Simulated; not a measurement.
## MoRh: what symmetry allows forces and stress to be

```xyz
4
Lattice="4.3381 0.0000 0.0267 0.0000 2.6775 0.0000 0.0291 0.0000 4.6480" Properties=species:S:1:pos:R:3 pbc="T T T"
Mo    3.3341    0.0000    0.8696
Mo    1.1018    0.0000    3.7458
Rh    3.1641    1.3387    3.1587
Rh    1.1343    1.3387    1.5753
```

All numbers below come from DFT PBE, scalar-relativistic, plane waves, PAW.

Plane waves to 420 eV, a k mesh through Γ of 8×14×8 on the computed 4-atom cell and Gaussian smearing (0.10 eV); no spin polarisation.

This distorted cell has space group Pm, with 2 operations.

Q: Without a calculation: in which directions can each atom feel a force?

A: A force must be left unchanged by every operation that keeps its atom in place, so it lies in the space that those operations leave fixed. Atoms that the group maps onto each other feel forces of one size.
| atom | site symmetry | operations at the site | equivalent to atom | allowed force (Cartesian) |
| --- | --- | --- | --- | --- |
| Mo1 | m | 2 | 1 | in the plane normal to (0.00, 1.00, 0.00) |
| Mo2 | m | 2 | 2 | in the plane normal to (0.00, 1.00, 0.00) |
| Rh3 | m | 2 | 3 | in the plane normal to (0.00, 1.00, 0.00) |
| Rh4 | m | 2 | 4 | in the plane normal to (0.00, 1.00, 0.00) |

That leaves 8 independent force components of 12, tied by 2 conditions that the forces sum to zero, so 6 remain. A relaxation in this cell that keeps the symmetry moves the atoms in these directions alone.

Q: And the stress tensor?

A: It must be invariant under the point group, which leaves 4 independent components: yz, xy vanish.

Q: Do the computed values obey this?

A: Yes. Forces (eV/Å):
```
Mo1 -0.177  0.000 -0.996
Mo2 -1.242  0.000  2.476
Rh3  1.976  0.000  0.262
Rh4 -0.557  0.000 -1.741
```

Stress (GPa, compression positive, xx yy zz yz xz xy): 31.42 31.07 32.97 0.00 -0.32 0.00. The program imposes the same operations on density, forces and stress, so this confirms the analysis and is no independent test of the calculation.

Timing: the PBE single point behind this (4 atoms in its input) needed 42 s on one thread (processor not recorded). The program was a development build.
